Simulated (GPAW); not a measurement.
Sn2Pt:

```
Pt Sn
1.0
     0.00000    3.21250    3.21250
     3.21250    0.00000    3.21250
     3.21250    3.21250    0.00000
Pt Sn
1 2
Cartesian
  0.0000 0.0000 0.0000
  4.8187 4.8187 4.8187
  1.6062 1.6062 1.6062
```

```yaml
Program: GPAW 26.7.0
Task: single point
Functional: PBEsol
Potentials_or_basis: PAW data sets generated in the run's folder for this functional
Cutoff: 600 eV
Basis: pw
k_mesh: 7 × 7 × 7
Occupations: fermi-dirac, width 0.05 eV
Spin: no spin polarisation
```

On this cell: pressure 1.3 GPa; largest force zero by symmetry; band gap on the k mesh none (metal or under the smearing width).

The same run follows on a disturbed copy (atoms moved at random, drawn with an rms of 0.05 Å):

```xyz
3
Lattice="0.0000 3.2125 3.2125 3.2125 0.0000 3.2125 3.2125 3.2125 0.0000" Properties=species:S:1:pos:R:3 pbc="T T T"
Pt   -0.0325   -0.0126    0.0057
Sn    4.8271    4.8358    4.7942
Sn    1.6101    1.6344    1.5697
```

Problem. What does the disturbed cell give?

Solution. The energy (extrapolated to zero smearing) moves by +5.2 meV/atom; pressure 1.5 GPa; largest force 0.472 eV/Å; band gap on the k mesh none (metal or under the smearing width).

Forces on the atoms (eV/Å):
```
Pt   0.291  0.259 -0.266
Sn  -0.149 -0.061  0.061
Sn  -0.142 -0.199  0.205
```

Stress tensor (GPa, compression positive):
```
 1.46  0.31 -0.30
 0.31  1.47 -0.04
-0.30 -0.04  1.47
```

Run times: of two timed runs behind this (PBEsol single point; inputs of 3 atoms), the shorter needed 33 s of wall time and the longer 4.3 min, on one thread of Arm Neoverse V2. The hosts were shared with other jobs, which can slow a run.
